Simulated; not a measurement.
What is wrong with this input? (AlNi₃)

Someone meant to compute AlNi₃ with PBE, plane waves and PAW and wrote this input.

```yaml
crystal:
  lattice:
    - [5.0091156652, 0.0, 0.0]
    - [-2.5045578326, 4.3380214166, 0.0]
    - [0.0, 0.0, 4.04025638]
  atoms:
    - { symbol: Al, position: [0.6666666667, 0.3333333333, 0.25] }
    - { symbol: Al, position: [0.3333333333, 0.6666666667, 0.75] }
    - { symbol: Ni, position: [0.32852, 0.16426, 0.75], spin: -0.22 }
    - { symbol: Ni, position: [0.83574, 0.16426, 0.75], spin: -0.22 }
    - { symbol: Ni, position: [0.83574, 0.67148, 0.75], spin: -0.22 }
    - { symbol: Ni, position: [0.67148, 0.83574, 0.25], spin: -0.22 }
    - { symbol: Ni, position: [0.16426, 0.83574, 0.25], spin: -0.22 }
    - { symbol: Ni, position: [0.16426, 0.32852, 0.25], spin: -0.22 }
basis:
  ecutwfc: 420
kpoints:
  mp_grid: { grid: [12, 12, 10] }
hamiltonian:
  xc: pbe
scf:
  occupations: { method: gaussian, width: 0.1 }
output:
  forces: true
  stress: true
  eigenvalues: true
  populations: true
  force: true
magnetization:
  spin_polarized: true
```

Command:

```bash
dft run input.yaml --threads 2 --pin off --max-ram 5120MiB --backend cpu --events-out ev --progress --plain --runs-dir out
```

The program printed:

```text
Error: YAML parse error: error: line 28 column 3: unknown field `force`, expected one of write_density, write_potential, write_potential_components, volumetric_format, write_bands, fatbands, populations, hubbard, elf, band_densities, bader, dos, optics, efg, charged_corrections, wannier …
  --> <input>:28:3
   |
26 |   eigenvalues: true
27 |   populations: true
28 |   force: true
   |   ^ unknown field `force`, expected one of write_density, write_potential, write_potential_components, volumetric_format, write_bands, fatbands, populations, hubbard, elf, band_densities, bader, dos, optics, efg, charged_corrections, wannier, polarization, topological_invariants, transmission …
29 | magnetization:
30 |   spin_polarized: true
   |
```

**Question.** What is the cause?
A. No spin polarisation on a magnet
B. A charge on a gapped cell under fixed occupations
C. A key that the program doesn't know
D. Lattice vectors converted from bohr twice
E. Spin-orbit coupling without non-collinear spin

**Answer.** C. The parser takes only the keys that it knows. The cure is the key removed, its setting being given under the right name.

The change to the input (which also takes the starting moments of the reference run):

```diff
 crystal:
   atoms:
-    - { symbol: Ni, position: [0.32852, 0.16426, 0.75], spin: -0.22 }
-    - { symbol: Ni, position: [0.83574, 0.16426, 0.75], spin: -0.22 }
-    - { symbol: Ni, position: [0.83574, 0.67148, 0.75], spin: -0.22 }
-    - { symbol: Ni, position: [0.67148, 0.83574, 0.25], spin: -0.22 }
-    - { symbol: Ni, position: [0.16426, 0.83574, 0.25], spin: -0.22 }
-    - { symbol: Ni, position: [0.16426, 0.32852, 0.25], spin: -0.22 }
+    - { symbol: Ni, position: [0.32852, 0.16426, 0.75], spin: -0.21 }
+    - { symbol: Ni, position: [0.83574, 0.16426, 0.75], spin: -0.21 }
+    - { symbol: Ni, position: [0.83574, 0.67148, 0.75], spin: -0.21 }
+    - { symbol: Ni, position: [0.67148, 0.83574, 0.25], spin: -0.21 }
+    - { symbol: Ni, position: [0.16426, 0.83574, 0.25], spin: -0.21 }
+    - { symbol: Ni, position: [0.16426, 0.32852, 0.25], spin: -0.21 }
 output:
-  force: true
```

Result of the mended run: a pressure of 6.86 GPa, a largest force of 0.096 eV/Å, no gap, site moments (μB) Ni -0.20 (×6).

The mended run took 2.7 min on 2 threads of Intel(R) Xeon(R) Processor @ 2.50GHz (Skylake/Cascade Lake), on a shared host, peak memory 1.1 GiB.